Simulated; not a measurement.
Be2Ag:

```
Ag Be
1.0
     0.00000    3.14350    3.14350
     3.14350    0.00000    3.14350
     3.14350    3.14350    0.00000
Ag Be
2 4
Cartesian
  4.7153 4.7153 4.7153
  3.1435 3.1435 3.1435
  2.3576 0.7859 2.3576
  2.3576 2.3576 0.7859
  0.7859 2.3576 2.3576
  0.7859 0.7859 0.7859
```

| Quantity | Value |
| --- | --- |
| Program | unnamed code |
| Task | single point |
| Functional | PBE |
| Potentials or basis | built-in PAW |
| Cutoff | 420 eV (not typed: the program's choice for these potentials) |
| k mesh | 7 × 7 × 7 |
| Occupations | fermi-dirac, width 0.05 eV |
| Spin | no spin polarisation |

On this cell: pressure 8.2 GPa; largest force zero by symmetry; band gap on the k mesh none (metal or under the smearing width).

The same run follows on a disturbed copy (atoms moved at random, drawn with an rms of 0.05 Å):

```
Ag Be
1.0
     0.00000    3.14350    3.14350
     3.14350    0.00000    3.14350
     3.14350    3.14350    0.00000
Ag Be
2 4
Direct
  0.76522 0.74214 0.74069
  0.49524 0.49377 0.50597
  0.11732 0.63506 0.12204
  0.12097 0.12540 0.62781
  0.62562 0.12730 0.12013
  0.10668 0.13634 0.12552
```

Q: What does the disturbed cell give?

A: The energy (extrapolated to zero smearing) moves by +8.9 meV/atom; pressure 8.6 GPa; largest force 0.761 eV/Å; band gap on the k mesh none (metal or under the smearing width).

Forces on the atoms (eV/Å):
```
Ag   0.567 -0.329 -0.387
Ag  -0.188 -0.008  0.406
Be  -0.210  0.249 -0.108
Be  -0.181 -0.094  0.150
Be   0.143 -0.176 -0.253
Be  -0.131  0.358  0.192
```

Stress tensor (GPa, compression positive):
```
 8.58 -1.00 -0.39
-1.00  8.68  0.79
-0.39  0.79  8.48
```

Time and hardware: of two timed runs behind this (PBE single point; inputs of 6 atoms), the shorter took 0.92 s of wall time and the longer 11 s, on 2 threads of Arm Neoverse V2. Launch command: `dft run input.yaml --threads 2 --pin off --max-ram 5120MiB --backend cpu --events-out ev --progress --plain --runs-dir out`. The hosts were shared with other jobs. The program was a development build.
